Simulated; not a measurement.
Settings and field gradients in Ge3N4

Cell: a COD entry, taken as it stands.

```cif
data_Ge3N4
_symmetry_space_group_name_H-M 'I-43d'
_symmetry_Int_Tables_number 220
_cell_length_a 6.8652
_cell_length_b 6.8652
_cell_length_c 6.8652
_cell_angle_alpha 90.000
_cell_angle_beta 90.000
_cell_angle_gamma 90.000
loop_
_atom_site_label
_atom_site_type_symbol
_atom_site_symmetry_multiplicity
_atom_site_Wyckoff_symbol
_atom_site_fract_x
_atom_site_fract_y
_atom_site_fract_z
Ge Ge 12 b 0.3750 0.5000 0.7500
N N 16 c 0.2776 0.2776 0.2776
```

One atom of each set is listed; the run and its k-mesh use a cell of 14 atoms with edges of 5.95, 5.95, 5.95 Å.

Reference run. All values are calculated (DFT, PBE, plane waves and PAW, scalar-relativistic, 420 eV cutoff, Γ-centred 6×6×6 k-points, Fermi–Dirac smearing 0.02 eV), not measured.

It gives V_zz (10²¹ V/m²) N -8.73 (η 0.00), Ge 0.11 (η 0.00). Each of these runs changes the input as listed (caps on SCF iterations aside):

A. basis.ecutwfc: not typed → 550 eV
B. scf.occupations.method: fermi_dirac → gaussian; scf.occupations.width: 0.02 → 0.15; scf.eigensolver.kind: not typed → davidson

Question: How does each run end, and how far do the gradients move?

Answer: 

| run | N V_zz (η) | Ge V_zz (η) | largest change of a gradient tensor, all atoms | note |
| --- | --- | --- | --- | --- |
| A | -8.76 (0.00) | 0.11 (0.00) | 0.03 | converged |
| B | -8.73 (0.00) | 0.11 (0.00) | 0.00 | converged |

Run A moves them most, on N (V_zz from -8.73 to -8.76).

Run times: 3 timed runs behind this (inputs of 14 atoms) took 8.7 to 12 s of wall time each, on 4 threads of Arm Neoverse V1. Launch command: `dft run input.yaml --threads 4 --pin off --max-ram 8192MiB --backend cpu --events-out ev --progress --plain --runs-dir out`. The hosts were shared, so the times are rough. The program was a development build.
